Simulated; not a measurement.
# FeSi₂: calculated against measured nuclear parameters

Cell of run 1: an entry of the Crystallography Open Database (COD) whose atoms were relaxed with PBE, the cell held.

```yaml
crystal:
  lattice:
    - [2.68400, 0.00000, 0.00000]
    - [0.00000, 2.68400, 0.00000]
    - [0.00000, 0.00000, 5.12800]
  atoms:
    - { symbol: Fe, position: [0.00000, 0.00000, 0.00000] }
    - { symbol: Si, position: [0.50000, 0.50000, 0.27293] }
    - { symbol: Si, position: [0.50000, 0.50000, 0.72707] }
```

Sites (sets of like atoms) are named by element and the number of their first atom in this list.

All runs are DFT with the program (plane waves and PAW, scalar-relativistic unless spin–orbit coupling is named, Γ-centred meshes, Fermi–Dirac smearing) in this cell. Start moments of run 1 (μB): 3 on each Fe, none on the rest.

Run 1: PBE, with a start moment, atoms relaxed; 420 eV, 17×17×9 k-points, smearing 0.05 eV.
Run 2: r2SCAN, with a start moment, at the relaxed atoms; 500 eV, 17×17×9 k-points, smearing 0.05 eV.
Run 3: LDA, with a start moment, at the relaxed atoms; 420 eV, 17×17×9 k-points, smearing 0.05 eV.

ΔE_Q = ½eQV_zz(1 + η²/3)^½ with Q = 0.160 b for the 14.4 keV state of ⁵⁷Fe. Isomer shifts come from the density at the nucleus and a line fitted to measured compounds for each functional, which can include this one (rms miss 0.11 mm/s for PBE, 0.08 mm/s for r2SCAN).

Question: Give isomer shift of Fe-57, |ΔE_Q| of Fe-57 for each run, and set them against experiment.

Answer: 

```
             quantity  unit  measured  run 1  run 2  run 3
isomer shift of Fe-57  mm/s     0.202   0.23   0.20      –
      |ΔE_Q| of Fe-57  mm/s      0.73   0.68   0.83   0.64
```

For the isomer shift of Fe-57, the closest is run 2 (+0.00 mm/s), the farthest run 1 (+0.02 mm/s). For the |ΔE_Q| of Fe-57, the closest is run 1 (-6 %), the farthest run 2 (+14 %).

**Where the measured values come from.**

“Mössbauer parameters of Fe-related defects in group-IV semiconductors: first principles calculations”, 2016, arXiv:1604.08425 quotes: isomer shift of Fe-57 0.202 mm/s against α-Fe; |ΔE_Q| of Fe-57 0.73 mm/s.

The runs hold the atoms at rest, while the measurements include thermal motion; the measured shifts also hold a second-order Doppler term that lowers them by about 0.1 mm/s between helium and room temperature; Q(⁵⁷Fe) = 0.16 b was itself derived with calculated gradients, so agreement on iron is partly built in. A dash marks a run that gives no such value.

With these PAW files V_zz is typically within 2 to 3 % of all-electron values, but misses above 10 % occur on Fe. The magnetic order is the one that the run reached from its start moments, not necessarily the measured one (the real compound may not order at all). In run 2 the program didn't check the stability of the electronic state in full, so a lower one may lie near. In runs 1, 2, 3 there is no gap above 0.1 eV, so the gradients can move by 10 % or more with the k-mesh. In runs 1, 3 the start moments die out. In runs 2, 3 the atoms aren't at the calculated equilibrium (largest force 0.33, 0.37 eV/Å). The cell isn't the equilibrium one in run 3 (calculated pressure -6 GPa), and the entry's cell may itself be off. Run 2: The run lost most of its start moments on Fe; a state with other moments may lie lower.

Run times: 3 timed runs behind this (inputs of 3 atoms) needed 5.4 to 12 s of wall time each, on 4 threads of Intel Xeon 6975P-C (Granite Rapids). Launch command: `dft run input.yaml --threads 4 --pin off --max-ram 8192MiB --backend cpu --events-out ev --progress --plain --runs-dir out`. The hosts were shared, and the program was a development build.
